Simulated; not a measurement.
Run on BaHg: DFT, PBE, PAW with the program's default frozen-core files, scalar-relativistic. This run: cell and atoms relaxed.

The cell is Materials Project entry mp-2197, used as a structure alone.

Command: `dft run input.yaml --threads 1 --pin off --max-ram 2048MiB --backend cpu --events-out ev --progress --plain --runs-dir out` It took 14 s on 1 thread of Arm Neoverse V2, with other jobs on the host, peak memory 0.38 GiB.

```yaml
crystal:
  lattice:
    - [4.17876004, 0.0, 0.0]
    - [0.0, 4.17876004, 0.0]
    - [0.0, 0.0, 4.17876004]
  atoms:
    - { symbol: Ba, position: [0.0, 0.0, 0.0] }
    - { symbol: Hg, position: [0.5, 0.5, 0.5] }
kpoints:
  mp_grid: { grid: [10, 10, 10] }
scf:
  occupations: { method: fermi_dirac, width: 0.05 }
hamiltonian:
  xc: pbe
  pseudopotentials: { kind: paw }
output:
  forces: true
  stress: true
relax:
  f_tol: 0.005
  max_steps: 50
  cell: {}
```

Output:

```
Engine: dft
Pseudopotentials: kind: paw
Pseudopotential: Ba, paw, valence charge 10, recommended cutoff 420 eV (normal), Ba.paw
Pseudopotential: Hg, paw, valence charge 20, recommended cutoff 420 eV (normal), Hg.paw
Functional definition: PBE
  parameter kappa = 0.804
  parameter beta = 0.06672455060314922
  exchange = pbe_x(kappa = kappa, mu = beta*pi^2/3)
  correlation = pbe_c(beta = beta)
Crystal: 2 atoms, lattice volume = 72.970 Å³
Basis set: ecut = 420 eV, 1365 PW (Γ), exchange–correlation on 60×60×60 points (8 copies of the dense FFT grid, shifted against one another)
Bands: 19, of which v1, the nominal top of the filled ones, is band 15 counted from 1 (14 counted from 0)
Symmetry: 48 space group operations
Space group: Pm-3m (ITA 221), of the structure as read, at distance tolerance 4.2e-5 Å
k-points: 56 of 1000
Non-local potential: Ba, projectors of the file, l = 0: 3, l = 1: 2, l = 2: 2, l = 3: 2
Non-local potential: Hg, projectors of the file, l = 0: 3, l = 1: 2, l = 2: 2, l = 3: 1
PAW form: soft (Blöchl's): semilocal exchange-correlation on the pseudo side does not see the compensation charge
PAW one-centre angular grid: Ba, 194 points (default); XC on 64 Gauss nodes
PAW one-centre angular grid: Hg, 590 points (default); XC on 64 Gauss nodes
Initial density: superposition of atomic densities (neutral atoms: chi_scale 0, normalization atom), corrected by the library's trained network
Initial wavefunctions: pseudopotential atomic-orbital guess
Functional: x = pbe(κ = 0.804, μ = 0.2195149727645171), c = pbe(β = 0.06672455060314922)
SCF iter   1: F=—  HF=-19764.088946 eV  |F-HF|=—  |Δ(HF+E_count)|=         —  Δρ=1.50e-3  dr2=4.11e-3  ethr=1.77e-3  ⟨swp⟩=7.9  Hψ=6317  notcnv=0
preconditioner: auto → Kerker (q_TF=auto, 2.353 Å⁻¹)  [metal: Δε(μ)=0.033 eV  Ē_g=10.287 eV  σ=0.050 eV  W_gap=0.16  n_scr=18 (ndim 8)  ℏωp=19.4 eV  f_vac=0.000  D(μ)=1.68/eV (n_scr^D=6)]
SCF iter   2: F=—  HF=-19764.087966 eV  |F-HF|=—  |Δ(HF+E_count)|=   9.81e-4  Δρ=8.48e-4  dr2=1.44e-3  ethr=1.37e-5  ⟨swp⟩=3.1  Hψ=2342  notcnv=0
SCF iter   3: F=—  HF=-19764.087674 eV  |F-HF|=—  |Δ(HF+E_count)|=   2.92e-4  Δρ=3.40e-4  dr2=2.58e-4  ethr=4.81e-6  ⟨swp⟩=2.0  Hψ=1568  notcnv=0
SCF iter   4: F=—  HF=-19764.087598 eV  |F-HF|=—  |Δ(HF+E_count)|=   7.52e-5  Δρ=7.22e-5  dr2=5.67e-6  ethr=8.61e-7  ⟨swp⟩=2.4  Hψ=1751  notcnv=0
SCF iter   5: F=—  HF=-19764.087608 eV  |F-HF|=—  |Δ(HF+E_count)|=   9.85e-6  Δρ=2.30e-5  dr2=2.21e-7  ethr=1.89e-8  ⟨swp⟩=2.0  Hψ=1903  notcnv=0
SCF iter   6: F=-19764.087608 eV  HF=-19764.087608 eV  |F-HF|=5.35e-9  |Δ(HF+E_count)|=   9.51e-8  Δρ=3.90e-6  dr2=1.15e-8  ethr=3.33e-10  ⟨swp⟩=6.1  Hψ=4517  notcnv=0
SCF 1 converged in 6 iterations: F = -19764.087608 eV  dr2 = 1.15e-8
  greatest PAW one-centre occupation: 1.000 electrons in one spin orbital (limit 2), on the Hg atom at site 1 (counted from 0), in its partial waves of l = 0
relax step   1: F+E_penalty+E_count = -19764.08760826 eV  Δ(F+E_penalty+E_count) = +0.000e0 eV  max|allowed force component| = 2.574e-28 eV/Å  Δτ_max = 0.0000 Å  P = +0.448 GPa  Ω = 72.970 Å³  (6 SCF iters, dr2 threshold 1.00e-7 eV, accepted)
Crystal: 2 atoms, lattice volume = 73.817 Å³
Basis set: ecut = 420 eV, 1419 PW (Γ), exchange–correlation on 60×60×60 points (8 copies of the dense FFT grid, shifted against one another)
Initial density: handed on by an earlier stage of this run
Initial wavefunctions: those handed on with the density
iter 1 solved again at ethr=2.82e-6 eV; its pass at ethr=3.10e-3 eV (dr2=8.45e-4 eV) is discarded
SCF iter   1: F=—  HF=-19764.089474 eV  |F-HF|=—  |Δ(HF+E_count)|=         —  Δρ=7.65e-4  dr2=1.03e-3  ethr=2.82e-6  ⟨swp⟩=2.9  Hψ=7689  notcnv=0
preconditioner: auto → Kerker (q_TF=auto, 2.348 Å⁻¹)  [metal: Δε(μ)=0.022 eV  Ē_g=10.252 eV  σ=0.050 eV  W_gap=0.11  n_scr=18 (ndim 8)  ℏωp=19.3 eV  f_vac=0.000  D(μ)=1.69/eV (n_scr^D=6)]
SCF iter   2: F=—  HF=-19764.089228 eV  |F-HF|=—  |Δ(HF+E_count)|=   2.46e-4  Δρ=3.80e-4  dr2=3.10e-4  ethr=2.82e-6  ⟨swp⟩=2.4  Hψ=1534  notcnv=0
SCF iter   3: F=—  HF=-19764.089129 eV  |F-HF|=—  |Δ(HF+E_count)|=   9.86e-5  Δρ=1.37e-4  dr2=3.30e-5  ethr=1.03e-6  ⟨swp⟩=2.0  Hψ=1602  notcnv=0
SCF iter   4: F=—  HF=-19764.089128 eV  |F-HF|=—  |Δ(HF+E_count)|=   1.84e-6  Δρ=3.29e-5  dr2=1.67e-6  ethr=1.10e-7  ⟨swp⟩=2.4  Hψ=1853  notcnv=0
SCF iter   5: F=-19764.089127 eV  HF=-19764.089127 eV  |F-HF|=1.76e-9  |Δ(HF+E_count)|=   3.21e-7  Δρ=1.08e-5  dr2=9.58e-8  ethr=6.67e-10  ⟨swp⟩=6.0  Hψ=4764  notcnv=0
SCF 2 converged in 5 iterations: F = -19764.089127 eV  dr2 = 9.58e-8
relax step   2: F+E_penalty+E_count = -19764.08912732 eV  Δ(F+E_penalty+E_count) = -1.519e-3 eV  max|allowed force component| = 2.294e-29 eV/Å  Δτ_max = 0.0000 Å  P = +0.168 GPa  Ω = 73.817 Å³  energy of the carried Pulay correction = -9.996e-5 eV  (5 SCF iters, dr2 threshold 2.00e-7 eV, accepted)
Crystal: 2 atoms, lattice volume = 74.334 Å³
iter 1 solved again at ethr=7.50e-7 eV; its pass at ethr=3.10e-3 eV (dr2=2.25e-4 eV) is discarded
SCF iter   1: F=—  HF=-19764.089474 eV  |F-HF|=—  |Δ(HF+E_count)|=         —  Δρ=4.65e-4  dr2=3.83e-4  ethr=7.50e-7  ⟨swp⟩=3.0  Hψ=7102  notcnv=0
eigensolver tolerance schedule calibrated: the retry pair's looser diagonalisation under-reported the residual by θ = 0.41 (0.11/decade); ethr = c·dr2/N_el runs at the constant in force after the calibration composes with the one it found (an armed cap, an earlier calibration), c = 7.7e-2
preconditioner: auto → Kerker (q_TF=auto, 2.345 Å⁻¹)  [metal: Δε(μ)=0.013 eV  Ē_g=10.230 eV  σ=0.050 eV  W_gap=0.07  n_scr=18 (ndim 8)  ℏωp=19.3 eV  f_vac=0.000  D(μ)=1.68/eV (n_scr^D=6)]
SCF iter   2: F=—  HF=-19764.089386 eV  |F-HF|=—  |Δ(HF+E_count)|=   8.79e-5  Δρ=2.26e-4  dr2=1.13e-4  ethr=7.50e-7  ⟨swp⟩=2.1  Hψ=1585  notcnv=0
SCF iter   3: F=—  HF=-19764.089350 eV  |F-HF|=—  |Δ(HF+E_count)|=   3.64e-5  Δρ=8.41e-5  dr2=1.38e-5  ethr=2.89e-7  ⟨swp⟩=2.0  Hψ=1669  notcnv=0
SCF iter   4: F=—  HF=-19764.089345 eV  |F-HF|=—  |Δ(HF+E_count)|=   4.66e-6  Δρ=2.13e-5  dr2=6.27e-7  ethr=3.52e-8  ⟨swp⟩=2.1  Hψ=1740  notcnv=0
SCF iter   5: F=-19764.089345 eV  HF=-19764.089345 eV  |F-HF|=5.07e-9  |Δ(HF+E_count)|=   1.11e-7  Δρ=7.38e-6  dr2=4.22e-8  ethr=1.80e-10  ⟨swp⟩=4.6  Hψ=5160  notcnv=0
SCF 3 converged in 5 iterations: F = -19764.089345 eV  dr2 = 4.22e-8
relax step   3: F+E_penalty+E_count = -19764.08934518 eV  Δ(F+E_penalty+E_count) = -2.179e-4 eV  max|allowed force component| = 1.459e-29 eV/Å  Δτ_max = 0.0000 Å  P = +0.006 GPa  Ω = 74.334 Å³  energy of the carried Pulay correction = -1.604e-4 eV  (5 SCF iters, dr2 threshold 7.02e-8 eV, accepted)
Initial wavefunctions: pseudopotential atomic-orbital guess (no wavefunctions were taken with the density)
iter 1 solved again at ethr=8.74e-8 eV; its pass at ethr=3.10e-3 eV (dr2=2.62e-5 eV) is discarded
SCF iter   1: F=—  HF=-19764.089249 eV  |F-HF|=—  |Δ(HF+E_count)|=         —  Δρ=1.64e-4  dr2=5.24e-7  ethr=8.74e-8  ⟨swp⟩=4.2  Hψ=9799  notcnv=0
preconditioner: auto → Kerker (q_TF=auto, 2.345 Å⁻¹)  [metal: Δε(μ)=0.013 eV  Ē_g=10.217 eV  σ=0.050 eV  W_gap=0.07  n_scr=18 (ndim 8)  ℏωp=19.3 eV  f_vac=0.000  D(μ)=1.68/eV (n_scr^D=6)]
SCF iter   2: F=—  HF=-19764.089441 eV  |F-HF|=—  |Δ(HF+E_count)|=   1.92e-4  Δρ=8.33e-5  dr2=1.45e-7  ethr=1.75e-9  ⟨swp⟩=2.2  Hψ=1748  notcnv=0
SCF iter   3: F=—  HF=-19764.089503 eV  |F-HF|=—  |Δ(HF+E_count)|=   6.18e-5  Δρ=1.56e-6  dr2=3.21e-9  ethr=4.82e-10  ⟨swp⟩=2.2  Hψ=1582  notcnv=0
SCF iter   4: F=—  HF=-19764.089503 eV  |F-HF|=—  |Δ(HF+E_count)|=  4.11e-10  Δρ=7.05e-7  dr2=6.05e-10  ethr=1.07e-11  ⟨swp⟩=2.0  Hψ=1805  notcnv=0
SCF iter   5: F=-19764.089503 eV  HF=-19764.089503 eV  |F-HF|=7.28e-12  |Δ(HF+E_count)|=   1.12e-9  Δρ=1.11e-7  dr2=6.77e-12  ethr=1.00e-12  ⟨swp⟩=5.9  Hψ=6483  notcnv=0
SCF 4 converged in 5 iterations: F = -19764.089503 eV  dr2 = 6.77e-12
relax step   4: F+E_penalty+E_count = -19764.08950273 eV  Δ(F+E_penalty+E_count) = -1.576e-4 eV  max|allowed force component| = 3.147e-29 eV/Å  Δτ_max = 0.0000 Å  P = +0.005 GPa  Ω = 74.334 Å³  stress off target by 4.56e-3 GPa  SCF on the basis re-selected at this cell (its energy is not comparable with the rows above)  (5 SCF iters)
basis re-selected at this cell: Δ(F+E_penalty+E_count) = -1.576e-4 eV, ΔP = -0.001 GPa vs the last step (what re-selecting the basis moved, of the pressure what is left beyond the Pulay correction that the steps carried, after the strain that the cell walked since its last selection, with what the two solves' SCF thresholds leave and, on support functions, any second-order correction that the steps lacked; it is no measure of the basis error at this ecutwfc). This SCF's stress stands 4.56e-3 GPa from its target on what of the cell is left free (relax.cell.stress_tol is 5.00e-2 GPa) and its largest allowed force component is 3.15e-29 eV/Å (relax.f_tol is 5.00e-3 eV/Å): within both
SCF converged after 5 iterations
Free energy (F): -19764.089503 eV
Harris-Foulkes:  -19764.089503 eV  (|F-HF|=7.28e-12)
Internal energy: -19764.076241 eV  (E = F + TS)
E sigma→0 (E₀):  -19764.082872 eV
Entropy (-TS):   -0.013261 eV (-6.631 meV/atom)
Fermi energy:    9.911852 eV
--- Per-component energies (eV) ---
  E_band       = -533.414692
  E_kinetic    = 772.230649
  E_local      = -3696.139717  (includes V_loc(G=0)·N_el)
  E_nonlocal   = 127.914373
  E_hartree    = 1569.203317
  E_xc         = -388.818096
  E_vxc        = -398.311892  (∫ρ·V_xc dr)
  E_paw        = -15169.966029  (= ΣΔE_a)
  E_vpaw       = -477.515505  (= ΣTr[D̂ρ^β])
  E_aug_tail   = 0.000919  (compensation charges beyond the density's cutoff)
  E_ewald      = -2978.501658
  E_smearing   = -0.013261  (= −TS)
  E_closure    = 0.000000  (closes the sum)
  Σ components = -19764.089503   (vs F -19764.089503, Δ=0.00e0)
--- Forces (eV/Å), atoms counted from 1 ---
  atom   1  Ba     0.00000000     0.00000000    -0.00000000
  atom   2  Hg     0.00000000     0.00000000     0.00000000
  max |Σ_I F_I| component: 6.33e-29 eV/Å
--- Stress (GPa, compression-positive) ---
        0.004556      -0.000000      -0.000000
       -0.000000       0.004556      -0.000000
       -0.000000      -0.000000       0.004556
  P = ⅓ Tr σ = 0.0046 GPa (0.046 kbar)
--- Relaxed structure (3 steps of the walk, 3 accepted, 1 SCFs on fresh bases) ---
  F+E_penalty+E_count = -19764.08950273 eV   max|allowed force component| = 3.147e-29 eV/Å   (the final SCF, on the basis selected at the relaxed cell)
  cell:  # Å, volume = 74.3340 Å³
    - [4.2046436856549265, 2.246918268451775e-34, 5.456801509097168e-34]
    - [2.246918268451775e-34, 4.2046436856549265, -3.209883240645393e-35]
    - [5.456801509097168e-34, -3.209883240645393e-35, 4.2046436856549265]
  atoms:
    - { symbol: Ba, position: [4.800890677267712e-37, -1.2002226775047725e-36, -1.117794474047551e-46] }
    - { symbol: Hg, position: [0.5, 0.5, 0.5] }
```

Next run, as changes to the input before:

```diff
   lattice:
-    - [4.17876004, 0.0, 0.0]
-    - [0.0, 4.17876004, 0.0]
-    - [0.0, 0.0, 4.17876004]
+    - [4.2046436856, 0.0, 0.0]
+    - [0.0, 4.2046436856, 0.0]
+    - [0.0, 0.0, 4.2046436856]
   atoms:
   stress: true
-relax:
-  f_tol: 0.005
-  max_steps: 50
-  cell: {}
+  eigenvalues: true
+  populations: true
+  write_density: true
+  write_potential: true
+  elf: true
+  volumetric_format: npy
```

Command: `dft run input.yaml --threads 1 --pin off --max-ram 2048MiB --backend cpu --events-out ev --progress --plain --runs-dir out` It took 5.8 s on 1 thread of Arm Neoverse V2 (shared host), peak memory 0.37 GiB.

Results part of the output:

```
SCF 1 converged in 6 iterations: F = -19764.089503 eV  dr2 = 1.40e-8
  Residual-converged pass: ⟨swp⟩=1.1  Hψ=1292  notcnv=0  max |occ|·‖R‖ = 7.0e-9 eV (tolerance 1.0e-8 eV)  dr2=1.40e-8  dr2_onsite=1.57e-9  max |Δocc| = 3.8e-11
  greatest PAW one-centre occupation: 1.000 electrons in one spin orbital (limit 2), on the Hg atom at site 1 (counted from 0), in its partial waves of l = 0
SCF converged after 6 iterations
Free energy (F): -19764.089503 eV
Harris-Foulkes:  -19764.089503 eV  (|F-HF|=4.38e-9)
Internal energy: -19764.076242 eV  (E = F + TS)
E sigma→0 (E₀):  -19764.082872 eV
Entropy (-TS):   -0.013261 eV (-6.631 meV/atom)
Fermi energy:    9.911869 eV
--- Per-component energies (eV) ---
  E_band       = -533.412449
  E_kinetic    = 772.230017
  E_local      = -3696.135508  (includes V_loc(G=0)·N_el)
  E_nonlocal   = 127.913432
  E_hartree    = 1569.199968
  E_xc         = -388.818093
  E_vxc        = -398.311904  (∫ρ·V_xc dr)
  E_paw        = -15169.965319  (= ΣΔE_a)
  E_vpaw       = -477.515115  (= ΣTr[D̂ρ^β])
  E_aug_tail   = 0.000919  (compensation charges beyond the density's cutoff)
  E_ewald      = -2978.501658
  E_smearing   = -0.013261  (= −TS)
  E_closure    = 0.000000  (closes the sum)
  Σ components = -19764.089503   (vs F -19764.089503, Δ=0.00e0)
--- Forces (eV/Å), atoms counted from 1 ---
  atom   1  Ba    -0.00000000     0.00000000    -0.00000000
  atom   2  Hg     0.00000000    -0.00000000     0.00000000
  max |Σ_I F_I| component: 2.01e-29 eV/Å
--- Stress (GPa, compression-positive) ---
        0.004667       0.000000       0.000000
        0.000000       0.004667       0.000000
        0.000000       0.000000       0.004667
  P = ⅓ Tr σ = 0.0047 GPa (0.047 kbar)
--- Band table (eV; the first three rows and the last of 56) ---
  k-point 0: bands = ["-105.2461", "-53.6681", "-53.6681", "-53.6681", "-18.5516", "-3.5775", "-3.5775", "-3.5775", "2.7517", "2.7517", "2.9567", "2.9567", "2.9567", "3.8727", "10.7640", "10.7640", "13.5083", "13.5083", "13.5083"]
  k-point 1: bands = ["-105.2461", "-53.6681", "-53.6681", "-53.6681", "-18.5486", "-3.6303", "-3.5744", "-3.5744", "2.7559", "2.7760", "2.9561", "2.9561", "2.9584", "3.9906", "10.7287", "10.7773", "13.0303", "13.1053", "13.1053"]
  k-point 2: bands = ["-105.2461", "-53.6682", "-53.6681", "-53.6681", "-18.5408", "-3.7640", "-3.5664", "-3.5664", "2.7670", "2.8389", "2.9547", "2.9547", "2.9627", "4.3240", "10.2848", "10.8139", "12.4827", "12.4827", "12.8032"]
  k-point 55: bands = ["-105.2461", "-53.6683", "-53.6683", "-53.6683", "-18.4627", "-3.9275", "-3.9275", "-3.9275", "2.9336", "2.9336", "2.9336", "3.1367", "3.1367", "6.9101", "8.7892", "8.7892", "8.7892", "15.3197", "15.3197"]
--- Löwdin populations: 2 sites ---
  site symbol       q [e]
     0     Ba      9.1731
     1     Hg     19.7338
  spilling = 0.036434 (of n_electrons = 30.000000)
```

Spin–orbit coupling is left out, which matters for the heavy atoms.
